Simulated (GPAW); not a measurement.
# SnTe (Fm-3m) in GPAW: further runs, part 3 of 3

GPAW 26.7.0.

**5. Relaxation of cell and atoms, BLYP, target pressure 10 GPa, at which the enthalpy is minimised**

run.py

```python
from ase.filters import FrechetCellFilter
from ase.io import read, write
from ase.optimize import BFGS
from ase.units import GPa
from gpaw import GPAW, PW, setup_paths

setup_paths.insert(0, '.')

atoms = read('POSCAR')

calc = GPAW(mode=PW(600),
            xc='BLYP',
            kpts={'size': (7, 7, 7), 'gamma': True},
            occupations={'name': 'fermi-dirac', 'width': 0.05},
            nbands=19,
            convergence={'density': 1e-05, 'forces': 0.0001},
            eigensolver='davidson',
            maxiter=150,
            txt='gpaw.txt')
atoms.calc = calc
opt = BFGS(FrechetCellFilter(atoms, scalar_pressure=10 * GPa), trajectory='relax.traj', logfile='-')
done = opt.run(fmax=0.01, steps=100)
calc.write('gs.gpw')
write('result.traj', atoms)
print('Converged:', done)
print('Cell:', atoms.cell.cellpar().round(4))
print('Volume:', round(atoms.get_volume(), 4))
print(atoms.get_scaled_positions().round(5))
```

POSCAR

```
SnTe
1.0
    0.0000000000      3.1508500000      3.1508500000
    3.1508500000      0.0000000000      3.1508500000
    3.1508500000      3.1508500000      0.0000000000
Te Sn
1 1
Direct
    0.5000000000      0.5000000000      0.5000000000
    0.0000000000      0.0000000000      0.0000000000
```

Potentials or basis: PAW data sets generated in the run's folder for this functional, pw.

Command:

```sh
gpaw-setup -f BLYP Sn Te
OMP_NUM_THREADS=1 python run.py
```

gpaw.txt:

```text
__  _  _
 | _ |_)|_||  |
 |__||  | ||/\| - 26.7.0

Input parameters:
  mode=PW(ecut=600.0),
  convergence={'density': 1e-05, 'forces': 0.0001},
  eigensolver=Davidson(niter=2),
  kpts=MonkhorstPack(size=(7, 7, 7), gamma=True),
  maxiter=150,
  nbands=19,
  occupations=Occupations(name='fermi-dirac', width=0.05),
  xc=XC(name='BLYP')

Diagonalizing LCAO Hamiltonian
Converting LCAO to pw mode

                 Te

       Sn

Atoms  # Å, Bohr magnetons
|   | symbol |        x |        y |        z |    initial magnetic moments |
|---|--------|----------|----------|----------|-----------------------------|
| 0 |     Te | 3.150850 | 3.150850 | 3.150850 | ( 0.0000,  0.0000,  0.0000) |
| 1 |     Sn | 0.000000 | 0.000000 | 0.000000 | ( 0.0000,  0.0000,  0.0000) |

Unit cell  # Å
| periodic |        x |        y |        z |  lengths |    angles |
|----------|----------|----------|----------|----------|-----------|
|      yes | 0.000000 | 3.150850 | 3.150850 | 4.455975 | 60.000000 |
|      yes | 3.150850 | 0.000000 | 3.150850 | 4.455975 | 60.000000 |
|      yes | 3.150850 | 3.150850 | 0.000000 | 4.455975 | 60.000000 |

Number of symmetries: 48
Symmetry operations  # r_c * U_cc + t_c -> r_c
|    | kind |            matrix            |
|----|------|------------------------------|
|  0 |  σ   |  1, 0, 0,  1, 0,-1,  1,-1, 0 |
|  1 |  C2  |  1, 0, 0,  1,-1, 0,  1, 0,-1 |
|  2 |  E   |  1, 0, 0,  0, 1, 0,  0, 0, 1 |
|  3 |  σ   |  1, 0, 0,  0, 0, 1,  0, 1, 0 |
|  4 |  C4  |  1, 0,-1,  1, 0, 0,  1,-1, 0 |
|  5 |  S6  |  1, 0,-1,  1,-1, 0,  1, 0, 0 |
|  6 |  σ   |  1, 0,-1,  0, 1,-1,  0, 0,-1 |
|  7 |  C3  |  1, 0,-1,  0, 0,-1,  0, 1,-1 |
|  8 |  S6  |  1,-1, 0,  1, 0, 0,  1, 0,-1 |
[... 173 lines left out ...]
SCF iterations
|iter     | |      energy | eigst |  dens |force |
|---------|-|-------------|-------|-------|------|
|iter:   1| |   -6.493478 | -0.13 |       |      |
|iter:   2| |   -6.485040 | -1.81 | -1.38 |      |
|iter:   3| |   -6.440528 | -2.36 | -1.42 |      |
|iter:   4| |   -6.442008 | -3.70 | -2.02 |      |
|iter:   5| |   -6.442383c| -4.52 | -2.43 |      |
|iter:   6| |   -6.442393c| -5.61 | -3.41 |      |
|iter:   7| |   -6.442395c| -6.66 | -3.90 |      |
|iter:   8| |   -6.442395c| -7.42c| -4.46 |      |
|iter:   9| |   -6.442395c| -8.34c| -5.48c|      |
|iter:  10| |   -6.442395c| -9.05c| -5.81c|-21.65c|

Converged in 10 steps
Energy contributions relative to reference atoms: (reference = -352836.297496)
[... 358 lines left out ...]
|  0 |  σ   |  1, 0, 0,  1, 0,-1,  1,-1, 0 |
|  1 |  C2  |  1, 0, 0,  1,-1, 0,  1, 0,-1 |
|  2 |  E   |  1, 0, 0,  0, 1, 0,  0, 0, 1 |
|  3 |  σ   |  1, 0, 0,  0, 0, 1,  0, 1, 0 |
|  4 |  C4  |  1, 0,-1,  1, 0, 0,  1,-1, 0 |
|  5 |  S6  |  1, 0,-1,  1,-1, 0,  1, 0, 0 |
|  6 |  σ   |  1, 0,-1,  0, 1,-1,  0, 0,-1 |
|  7 |  C3  |  1, 0,-1,  0, 0,-1,  0, 1,-1 |
|  8 |  S6  |  1,-1, 0,  1, 0, 0,  1, 0,-1 |
[... 234 lines left out ...]
Stress tensor  # eV/Ang^3
|         x |         y |         z |
|-----------|-----------|-----------|
| -0.063654 |  0.000000 |  0.000000 |
|  0.000000 | -0.063654 |  0.000000 |
|  0.000000 |  0.000000 | -0.063654 |

Forces  # eV/Ang
|       x |       y |        z |
|---------|---------|----------|
| 0.00000 | 0.00000 | -0.00000 |  # Te   0
| 0.00000 | 0.00000 | -0.00000 |  # Sn   1

Interpolating wave functions to new cell

                Te

       Sn

Atoms  # Å, Bohr magnetons
|   | symbol |         x |         y |        z |    initial magnetic moments |
|---|--------|-----------|-----------|----------|-----------------------------|
| 0 |     Te |  3.083402 |  3.083402 | 3.083402 | ( 0.0000,  0.0000,  0.0000) |
| 1 |     Sn | -0.000000 | -0.000000 | 0.000000 | ( 0.0000,  0.0000,  0.0000) |

Unit cell  # Å
| periodic |         x |         y |        z |  lengths |    angles |
|----------|-----------|-----------|----------|----------|-----------|
|      yes | -0.000000 |  3.083402 | 3.083402 | 4.360589 | 60.000000 |
|      yes |  3.083402 | -0.000000 | 3.083402 | 4.360589 | 60.000000 |
|      yes |  3.083402 |  3.083402 | 0.000000 | 4.360589 | 60.000000 |

Number of symmetries: 48
Symmetry operations  # r_c * U_cc + t_c -> r_c
|    | kind |            matrix            |
|----|------|------------------------------|
|  0 |  σ   |  1, 0, 0,  1, 0,-1,  1,-1, 0 |
|  1 |  C2  |  1, 0, 0,  1,-1, 0,  1, 0,-1 |
|  2 |  E   |  1, 0, 0,  0, 1, 0,  0, 0, 1 |
|  3 |  σ   |  1, 0, 0,  0, 0, 1,  0, 1, 0 |
|  4 |  C4  |  1, 0,-1,  1, 0, 0,  1,-1, 0 |
|  5 |  S6  |  1, 0,-1,  1,-1, 0,  1, 0, 0 |
|  6 |  σ   |  1, 0,-1,  0, 1,-1,  0, 0,-1 |
|  7 |  C3  |  1, 0,-1,  0, 0,-1,  0, 1,-1 |
|  8 |  S6  |  1,-1, 0,  1, 0, 0,  1, 0,-1 |
[... 173 lines left out ...]
SCF iterations
|iter     | |      energy | eigst |  dens |force |
|---------|-|-------------|-------|-------|------|
|iter:   1| |   -6.250636 |       |       |      |
|iter:   2| |   -6.250580 | -5.19 | -2.75 |      |
|iter:   3| |   -6.250229c| -5.02 | -2.78 |      |
|iter:   4| |   -6.250217c| -6.07 | -3.50 |      |
|iter:   5| |   -6.250218c| -6.29 | -3.87 |      |
|iter:   6| |   -6.250218c| -7.00 | -4.49 |      |
|iter:   7| |   -6.250218c| -7.64c| -4.90 |      |
|iter:   8| |   -6.250218c| -8.71c| -5.63c|      |
|iter:   9| |   -6.250218c| -9.11c| -6.03c|-23.32c|

Converged in 9 steps
Energy contributions relative to reference atoms: (reference = -352836.297496)
[... 44 lines left out ...]
Stress tensor  # eV/Ang^3
|         x |         y |         z |
|-----------|-----------|-----------|
| -0.062361 | -0.000000 |  0.000000 |
| -0.000000 | -0.062361 |  0.000000 |
|  0.000000 |  0.000000 | -0.062361 |

Forces  # eV/Ang
|       x |        y |        z |
|---------|----------|----------|
| 0.00000 |  0.00000 |  0.00000 |  # Te   0
| 0.00000 | -0.00000 | -0.00000 |  # Sn   1

# Writing to gs.gpw (mode='')
```

stdout:

```text
Step          Energy          fmax
BFGS:    0       -2.537592        0.816522
BFGS:    1       -2.562388        0.605654
BFGS:    2       -2.590801        0.036209
BFGS:    3       -2.590911        0.001588
Converged: True
Cell: [ 4.3606  4.3606  4.3606 60.     60.     60.    ]
Volume: 58.6301
[[0.5 0.5 0.5]
 [0.  0.  0. ]]
```

Run time: 59 s. Hardware: 1 thread of Arm Neoverse V1, shared host; peak memory 0.23 GiB.

What came out:

```
Free energy                                            : -6.2503 eV
Relaxed volume                                         : 29.32 Å³/atom
Relaxed cell                                           : a = 4.361 Å, b = 4.361 Å, c = 4.361 Å, α = 60.00°, β = 60.00°, γ = 60.00°
Space group after relaxing (to 0.05 Å)                 : Fm-3m (No. 225)
Energy change on relaxing (the enthalpy is what falls) : +96.1 meV/atom
Ionic steps                                            : 4
Pressure after relaxing                                : 10.0 GPa
```

The path:
| step | energy change (eV) | largest force (eV/Å) | pressure (GPa) | volume (Å³) |
| --- | --- | --- | --- | --- |
| 1 | 0.0000 | 0.0000 | 5.82 | 62.56 |
| 2 | 0.0429 | 0.0000 | 6.84 | 61.48 |
| 3 | 0.2027 | 0.0000 | 10.20 | 58.46 |
| 4 | 0.1922 | 0.0000 | 9.99 | 58.63 |

Final structure:
```xyz
2
Lattice="0.0000 3.0834 3.0834 3.0834 0.0000 3.0834 3.0834 3.0834 0.0000" Properties=species:S:1:pos:R:3 pbc="T T T"
Te    3.0834    3.0834    3.0834
Sn    0.0000    0.0000    0.0000
```

Levels at points of the mesh, in eV from the Fermi level:
```tsv
k point	band 6	band 7	band 8	band 9	band 10	band 11	band 12	band 13	band 14	band 15
(0.00, 0.00, 0.00)	-13.41	-4.68	-2.45	-2.45	-2.45	3.32	3.32	3.32	4.82	4.82
```

Caveat: this odd mesh misses L, where the gap lies, so gap, dielectric constants and Born charges aren't listed; the real-space grid changes only in steps as the cell moves. The run has no spin-orbit coupling, so splittings on Te are missing.

**6. Single point, PBE**

run.py

```python
from ase.dft.bandgap import bandgap
from ase.io import read, write
from ase.units import GPa
from gpaw import GPAW, PW

atoms = read('SnTe.xyz')

calc = GPAW(mode=PW(600),
            xc='PBE',
            kpts={'size': (7, 7, 7), 'gamma': True},
            occupations={'name': 'methfessel-paxton', 'order': 0, 'width': 0.012},
            nbands=19,
            convergence={'density': 1e-05, 'energy': 1e-05},
            maxiter=150,
            txt='gpaw.txt')
atoms.calc = calc
energy = atoms.get_potential_energy()
forces = atoms.get_forces()
stress = atoms.get_stress()
calc.write('gs.gpw')
write('result.traj', atoms)
print(f'Energy: {energy:.6f} eV')
print('Forces (eV/A):')
print(forces.round(4))
print('Stress (GPa):', (stress / GPa).round(3))
print('Fermi level:', round(calc.get_fermi_level(), 4), 'eV')
print(f'Gap: {bandgap(calc)[0]:.4f} eV, direct: {bandgap(calc, direct=True)[0]:.4f} eV')
```

SnTe.xyz

```xyz
2
Lattice="0.0000000000 3.1508500000 3.1508500000 3.1508500000 0.0000000000 3.1508500000 3.1508500000 3.1508500000 0.0000000000" Properties=species:S:1:pos:R:3 pbc="T T T"
Te     3.1508500000      3.1508500000      3.1508500000
Sn     0.0000000000      0.0000000000      0.0000000000
```

Potentials or basis: GPAW PAW data sets (gpaw-data 1.2.1), pw.

Command:

```sh
OMP_NUM_THREADS=1 python run.py
```

Run time: 17 s. Hardware: 1 thread of Arm Neoverse V1, shared host; peak memory 0.19 GiB.

The run converged. Its results:

```
Free energy : -7.8172 eV
Pressure    : 1.9 GPa
```

Levels at points of the mesh, in eV from the Fermi level:
| k point | band 8 | band 9 | band 10 | band 11 | band 12 | band 13 |
| --- | --- | --- | --- | --- | --- | --- |
| (0.00, 0.00, 0.00) | -2.49 | -2.49 | -2.49 | 3.01 | 3.01 | 3.01 |

Caveat: this odd mesh misses L, where the gap lies, so gap, dielectric constants and Born charges aren't listed. Spin-orbit coupling is left out, which matters for the levels of Te.

**7. Summary**

| task | level | potentials or basis | cell | smearing | optimizer | fmax | max steps | target pressure | convergence | pressure (GPa) | relaxed volume (Å³/atom) |
| --- | --- | --- | --- | --- | --- | --- | --- | --- | --- | --- | --- |
| relaxation of cell and atoms | PBEsol | PAW data sets generated in the run's folder for this functional, pw | relaxed to 1 GPa | fermi-dirac 0.05 eV | BFGS | 0.02 eV/Å | 40 | 1 GPa | density=1e-05 forces=0.0001 | 1.1 | - |
| relaxation of cell and atoms | RPBE | the program's PAW data sets (release 1.2.1) made for this functional, pw | relaxed | fermi-dirac 0.05 eV | FIRE | 0.02 eV/Å | 60 | - | density=1e-05 forces=0.0001 | -0.1 | 33.91 |
| relaxation of cell and atoms | revPBE | the program's PAW data sets (release 1.2.1) made for this functional, pw | relaxed | fermi-dirac 0.05 eV | FIRE | 0.01 eV/Å | 40 | - | density=1e-05 forces=0.0001 | 0.0 | 33.54 |
| relaxation of cell and atoms | BLYP | PAW data sets generated in the run's folder for this functional, pw | relaxed to 10 GPa | fermi-dirac 0.05 eV | BFGS | 0.01 eV/Å | 100 | 10 GPa | density=1e-05 forces=0.0001 | 10.0 | - |
| single point | PBE | GPAW PAW data sets (gpaw-data 1.2.1), pw | as given | gaussian 0.012 eV | - | - | - | - | - | 1.9 | - |

Alike in all rows: no spin polarisation; k mesh 7 × 7 × 7; cutoff (eV) 600.

Caveats: the real-space grid changes only in steps as the cell moves (some runs).

Absolute energies hang on the potentials; compare differences alone.
